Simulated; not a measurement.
# Mg$_{3}$Sb$_{2}$: vacancy hop by nudged elastic band

Launch command:

```bash
dft run input.yaml --threads 4 --pin off --max-ram 8192MiB --backend cpu --events-out ev --progress --plain --runs-dir out
```

input.yaml:

```yaml
crystal:
  lattice:
    - [4.5808367, 7.93424191, 0.0]
    - [-4.58084, 7.93424381, 0.0]
    - [0.0, 0.0, 7.241394]
  atoms:
    - { symbol: Mg, position: [-0.00147754, 2.658e-05, 0.00077994] }
    - { symbol: Sb, position: [0.16683851, 0.16917007, 0.23201581] }
    - { symbol: Sb, position: [0.33464221, 0.33220341, 0.76544651] }
    - { symbol: Mg, position: [0.16486625, 0.16640693, 0.63045057] }
    - { symbol: Mg, position: [0.33337068, 0.3338284, 0.36591348] }
    - { symbol: Mg, position: [0.00294929, 0.49782668, -0.00373702] }
    - { symbol: Sb, position: [0.16191273, 0.66702, 0.23572315] }
    - { symbol: Sb, position: [0.33461189, 0.82404738, 0.76817304] }
    - { symbol: Mg, position: [0.16205558, 0.67002842, 0.63011771] }
    - { symbol: Mg, position: [0.33194438, 0.83570812, 0.37101638] }
    - { symbol: Mg, position: [0.49389138, 0.00686726, -0.0014922] }
    - { symbol: Sb, position: [0.83409191, 0.33508694, 0.76422481] }
    - { symbol: Mg, position: [0.66280217, 0.17025553, 0.63402244] }
    - { symbol: Mg, position: [0.83072973, 0.33440019, 0.36807175] }
    - { symbol: Mg, position: [0.49703046, 0.49907085, 0.00135289] }
    - { symbol: Sb, position: [0.66980494, 0.66720011, 0.23687531] }
    - { symbol: Sb, position: [0.83071041, 0.83593432, 0.76657089] }
    - { symbol: Mg, position: [0.666628, 0.66814639, 0.62863525] }
    - { symbol: Mg, position: [0.83217734, 0.83753006, 0.36745713] }
kpoints:
  mp_grid: { grid: [2, 2, 2] }
magnetization:
  spin_polarized: false
scf:
  occupations: { method: cold, width: 0.15 }
hamiltonian:
  pseudopotentials: { kind: paw }
  xc: pbe
basis:
  ecutwfc: 420
neb:
  images: 5
  relax_end_points: true
  climbing: true
  f_tol: 0.1
  max_iterations: 40
  order_check: false
  final_atoms:
    - { symbol: Mg, position: [-0.00147754, 2.658e-05, 0.00077994] }
    - { symbol: Sb, position: [0.16683851, 0.16917007, 0.23201581] }
    - { symbol: Sb, position: [0.33464221, 0.33220341, 0.76544651] }
    - { symbol: Mg, position: [0.16486625, 0.16640693, 0.63045057] }
    - { symbol: Mg, position: [0.33337068, 0.3338284, 0.36591348] }
    - { symbol: Mg, position: [0.00294929, 0.49782668, -0.00373702] }
    - { symbol: Sb, position: [0.16191273, 0.66702, 0.23572315] }
    - { symbol: Sb, position: [0.33461189, 0.82404738, 0.76817304] }
    - { symbol: Mg, position: [0.16205558, 0.67002842, 0.63011771] }
    - { symbol: Mg, position: [0.33194438, 0.83570812, 0.37101638] }
    - { symbol: Mg, position: [0.49389138, 0.00686726, -0.0014922] }
    - { symbol: Sb, position: [0.83409191, 0.33508694, 0.76422481] }
    - { symbol: Mg, position: [0.66280217, 0.17025553, 0.63402244] }
    - { symbol: Mg, position: [0.83072973, 0.33440019, 0.36807175] }
    - { symbol: Mg, position: [0.49703046, 0.49907085, 0.00135289] }
    - { symbol: Sb, position: [0.66980494, 0.66720011, 0.23687531] }
    - { symbol: Sb, position: [0.66922331, 1.16755587, 1.23626032] }
    - { symbol: Mg, position: [0.666628, 0.66814639, 0.62863525] }
    - { symbol: Mg, position: [0.83217734, 0.83753006, 0.36745713] }
```

Origin of the cell: a database entry, scaled a little.

The cell is 2×2×1 cells of Mg3Sb2 with one Sb taken out; atom 17 (Sb) hops into the empty site, 4.30 Å away before the end points are relaxed. All atoms were shaken by about 0.02 Å first.

Output (shortened):

```
Warning: neb: disabling space-group detection — the band's intermediate images generally break the endpoint symmetry, so no spatial operation reduces the k-mesh or symmetrises the density, ex […]
Pseudopotentials: kind: paw
Pseudopotential: Mg, paw, valence charge 10, recommended cutoff 420 eV (normal), Mg.paw
Pseudopotential: Sb, paw, valence charge 15, recommended cutoff 420 eV (normal), Sb.paw
Functional definition: PBE
  exchange = pbe_x(kappa = kappa, mu = beta*pi^2/3)
  correlation = pbe_c(beta = beta)
parallel-image band execution: 4 concurrent image workers
NEB image 0
Crystal: 19 atoms, lattice volume = 526.384 Å³
Basis set: ecut = 420 eV, 10225 PW (Γ), exchange–correlation on 128×128×100 points (8 copies of the dense FFT grid, shifted against one another)
Bands: 135, of which v1, the nominal top of the filled ones, is band 113 counted from 1 (112 counted from 0)
[… 6 lines left out …]
Initial density: superposition of atomic densities (neutral atoms: chi_scale 0, normalization atom), corrected by the library's trained network
Functional: x = pbe(κ = 0.804, μ = 0.219515), c = pbe(β = 0.066725)
SCF iter   1: F=—  HF=-68481.496341 eV  Δρ=1.62e-3  dr2=4.08e-2
SCF iter   2: F=—  HF=-68481.493160 eV  S|Δr|=    0.00e0  Δρ=8.79e-4  dr2=2.00e-2
SCF iter   3: F=—  HF=-68481.490783 eV  S|Δr|=    0.00e0  Δρ=5.07e-4  dr2=4.65e-3
[… 4 lines left out …]
SCF iter   8: F=—  HF=-68481.489819 eV  S|Δr|=    0.00e0  Δρ=1.06e-5  dr2=1.82e-6
SCF iter   9: F=—  HF=-68481.489819 eV  S|Δr|=    0.00e0  Δρ=4.43e-6  dr2=2.48e-7
SCF iter  10: F=-68481.489819 eV  HF=-68481.489819 eV  S|Δr|=    0.00e0  Δρ=1.88e-6  dr2=5.21e-8
NEB iter   1: max|band force component| = 2.065e0 eV/Å  barrier→ = 2.5533 eV  barrier← = 2.5532 eV  Δτ_max = 0.2000 Å  (67 SCF iters)
NEB iter   2: max|band force component| = 6.420e-1 eV/Å  barrier→ = 1.5758 eV  barrier← = 1.5757 eV  Δτ_max = 0.0915 Å  (47 SCF iters)
NEB iter   3: max|band force component| = 1.671e-1 eV/Å  barrier→ = 1.4594 eV  barrier← = 1.4593 eV  CI = image 3  Δτ_max = 0.0924 Å  (43 SCF iters)
NEB iter   4: max|band force component| = 5.059e-2 eV/Å  barrier→ = 1.4403 eV  barrier← = 1.4403 eV  CI = image 3  Δτ_max = 0.0000 Å  (42 SCF iters)
--- NEB band (7 images, 4 band iterations, 199 SCF iterations, 81 more in tests of the images' electronic states and relaxations of end points) ---
  forward barrier  = 1.440331 eV
  backward barrier = 1.440259 eV
  lagrangian_above_aufbau_ev (what the smearing adds, to first order; not taken off the barriers): saddle image -0.004687 eV, end points -0.016382 and -0.016087 eV
  climbing image's point = of an order that was not read
  energies are F+E_penalty+E_count in eV, relative to image 0
  image     s (Å)  Δ vs image 0  max|band force component| (eV/Å)
      0    0.0000      0.000000                                 —
      1    0.8141      0.108473                          5.059e-2
      2    1.6281      0.884349                          4.846e-2
  *   3    2.4422      1.440331                          2.279e-2
      4    3.2550      0.886549                          4.883e-2
      5    4.0678      0.109990                          4.944e-2
      6    4.8805      0.000072                                 —
```

The converged band:

```csv
image,path over all atoms (Å),ΔF (eV),Sb x,y,z (Å)
0,0.00,0.000,-0.06,13.25,5.74
1,0.81,0.108,-0.27,13.37,6.21
2,1.63,0.884,-0.65,13.59,6.73
3,2.44,1.440,-1.15,13.88,7.24
4,3.26,0.887,-1.66,14.17,7.75
5,4.07,0.110,-2.04,14.39,8.27
6,4.88,0.000,-2.25,14.52,8.73
```

Highest image (3), forces in eV/Å:

```xyz
19
Lattice="4.581 7.934 0.000 -4.581 7.934 0.000 0.000 0.000 7.241" Properties=species:S:1:pos:R:3:forces:R:3 pbc="T T T" image=3
Mg    0.240    0.429   -0.001    0.010    0.018    0.000
Sb   -0.071    2.679    1.808   -0.018    0.011   -0.010
Sb   -0.215    5.342    5.597    0.010    0.001    0.023
Mg   -0.067    2.677    4.655   -0.012    0.007    0.014
Mg    0.357    5.537    2.671    0.005    0.018   -0.010
Mg   -2.264    3.945    0.180   -0.004    0.003    0.014
Sb   -2.094    6.556    1.641   -0.010   -0.001   -0.022
Sb   -2.237    9.219    5.431    0.018   -0.011    0.009
Mg   -2.667    6.361    4.568   -0.004   -0.018    0.009
Mg   -2.242    9.221    2.584    0.012   -0.007   -0.013
Mg    2.032    3.534   -0.002   -0.010   -0.017    0.000
Sb    2.132    9.406    5.598    0.005   -0.010    0.023
Mg    2.446    6.515    4.744   -0.016    0.009   -0.015
Mg    2.249    8.813    2.671   -0.014   -0.013   -0.010
Mg   -0.045    7.953   -0.183    0.003   -0.002   -0.014
Sb    0.141   10.426    1.641   -0.004    0.009   -0.023
Sb   -1.154   13.882    7.240    0.000    0.000   -0.001
Mg    0.023   11.018    4.568    0.013    0.013    0.010
Mg   -0.173   13.316    2.495    0.015   -0.009    0.014
```

Barrier of this path: 1.44 eV forwards, 1.44 eV backwards, after 4 band iterations.

Caveats: no moments, though an odd count or open d shells may carry them; no spin-orbit coupling, though heavy elements are present; the k mesh is coarse if the cell is a metal; a small cell with a neutral vacancy and no spin, whose shape can make like sites unlike; the cell is held at a rescaled volume, and strain moves barriers; the hop was drawn among near neighbours and need not be the easiest path; few images and a loose tolerance, and neither the top nor the ends were tested for their order.

The run took 7.1 min on 4 threads of Arm Neoverse V1, with other jobs on the host, peak memory 3.3 GiB, from the program's own first density.
